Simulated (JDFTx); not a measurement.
The system is MgBr2.

```
Br Mg
1.0
     3.81000    0.00000    0.00000
    -1.90500    3.29956    0.00000
     0.00000    0.00000    6.26000
Br Mg
2 1
Direct
  0.66667 0.33333 0.75000
  0.33333 0.66667 0.25000
  0.00000 0.00000 0.00000
```

- Program: JDFTx 1.7.0 (patched build)
- Task: relaxation of cell and atoms
- Functional: LDA
- Potentials or basis: PseudoDojo-SR-LDA-0.4.1-standard with smoothed tails
- Cutoff: 1143 eV
- Density cutoff: 9143 eV
- k mesh: 6 × 6 × 4
- Occupations: fermi-dirac, width 0.05 eV
- Spin: no spin polarisation

At the start: pressure -2.6 GPa; volume 26.23 Å³/atom.

Question: Where does the relaxation end?

Answer: Over 11 steps the energy falls by 17.1 meV/atom and the volume is 25.02 Å³/atom (-4.6 %); space group P-3m1 (No. 164, to 0.05 Å).

Step by step:
```csv
step,energy change (eV),largest force (eV/Å),pressure (GPa),volume (Å³)
1,0.0000,0.4880,-2.61,78.70
2,-0.0207,0.3701,-2.09,78.19
3,-0.0489,0.0411,-0.55,76.68
4,-0.0500,0.0101,-0.25,76.29
5,-0.0503,0.0210,-0.15,76.09
6,-0.0506,0.0342,-0.01,75.76
7,-0.0507,0.0443,0.18,75.23
8,-0.0508,0.0422,0.24,74.98
9,-0.0513,0.0077,0.00,74.95
10,-0.0513,0.0033,0.01,75.01
11,-0.0513,0.0019,0.00,75.07
```

Final structure:
```
CELL_PARAMETERS angstrom
3.76397 0.00000 0.00000
-1.88199 3.25969 0.00000
0.00000 0.00000 6.11877
ATOMIC_POSITIONS crystal
Br 0.66667 0.33333 0.75595
Br 0.33333 0.66667 0.24405
Mg 0.00000 0.00000 0.00000
```

Run time: the LDA cell relaxation behind this (3 atoms in its input) took 11 min on 2 threads of Arm Neoverse V1. The command was `jdftx -c 2 -i MgBr2.in -o MgBr2.out`. The host was shared with other jobs.
